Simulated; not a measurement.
**PdAu$_{3}$: what symmetry allows forces and stress to be**

```
Pd Au
1.0
    -2.00999    1.99135    3.84134
     2.00999   -1.99135    3.84134
     2.00999    1.99135   -3.84134
Pd Au
1 3
Cartesian
  0.0000 0.0000 0.0000
  0.0000 1.9913 1.7849
  2.0100 0.0000 2.0564
  0.0000 0.0000 3.8413
```

These are results of DFT PBEsol, scalar-relativistic, plane waves, PAW, not measurements.

Cutoff 420 eV; k points 14×14×14 on the computed 4-atom cell (Γ-centred); Gaussian smearing, width 0.10 eV; no spin polarisation.

This distorted cell has space group Immm, with 8 operations.

Task: Without a calculation: in which directions can each atom feel a force?

Result: A force must be left unchanged by every operation that keeps its atom in place, so it lies in the space that those operations leave fixed. Atoms that the group maps onto each other feel forces of one size.
```tsv
atom	site symmetry	operations at the site	equivalent to atom	allowed force (Cartesian)
Pd1	mmm	8	1	none
Au2	mm2	4	2	along (0.00, 0.00, 1.00)
Au3	mm2	4	2	along (0.00, 0.00, 1.00)
Au4	mmm	8	4	none
```

That leaves 1 independent force component of 12. A relaxation in this cell that keeps the symmetry moves the atoms in these directions alone.

Task: And the stress tensor?

Result: It must be invariant under the point group, which leaves 3 independent components: yz, xz, xy vanish.

Task: Do the computed values obey this?

Result: Yes. Forces (eV/Å):
```
Pd1  0.000  0.000  0.000
Au2  0.000  0.000  1.374
Au3  0.000  0.000 -1.374
Au4  0.000  0.000  0.000
```

Stress (GPa, compression positive, xx yy zz yz xz xy): 14.97 14.99 15.83 0.00 0.00 0.00. The program imposes the same operations on density, forces and stress, so this confirms the analysis and is no independent test of the calculation.

Spin–orbit coupling is left out, which can shift energies with elements as heavy as these.

Timing: the PBEsol single point behind this (4 atoms in its input) took 26 s of wall time on one thread (processor not recorded). The program was a development build.
